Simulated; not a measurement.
**Structure relaxation of CrIr3**

Computed with DFT PBE, scalar-relativistic, plane waves, PAW. Cutoff 420 eV, Γ-centred k mesh, Gaussian smearing, no spin polarisation in the final step.

This is the end of a relaxation of cell and atoms.

```yaml
crystal:
  lattice:
    - [1.35038, 0.77964, 8.78597]
    - [-1.35038, 0.77964, 8.78597]
    - [0.00000, -1.55929, 8.78597]
  atoms:
    - { symbol: Cr, position: [0.00000, 0.00000, 0.00000] }
    - { symbol: Ir, position: [0.74551, 0.74551, 0.74551] }
    - { symbol: Ir, position: [0.50000, 0.50000, 0.50000] }
    - { symbol: Ir, position: [0.25449, 0.25449, 0.25449] }
```

Formation energies are uncorrected and refer to the elements' standard structures at the same level.

**Question.** What space group does it have?

**Answer.** R-3m (No. 166). Conventional cell: a = 2.701 Å, c = 26.358 Å. Cr has 6 Ir at 2.60 Å and 6 Cr at 2.70 Å; around Ir on Wyckoff site c (2 atoms of the primitive cell) lie 3 Cr at 2.60 Å and 9 Ir at 2.70–2.79 Å; Ir on Wyckoff site b (1 atom of the primitive cell) has 12 Ir at 2.70–2.79 Å.

**Question.** How far does it lie from the elements in energy?

**Answer.** -0.07 eV/atom.

**Question.** Is it a metal?

**Answer.** Yes, bands cross the Fermi level on the 18×18×18 mesh.

The final run used a 18×18×18 mesh on its 4-atom cell and 0.10 eV smearing. For metals, differences of a few meV/atom aren't resolved. Spin–orbit coupling is left out.

Cost: 2 runs of about 5 core-minutes in all, on Intel Xeon Platinum 8488C (Sapphire Rapids) (shared hosts).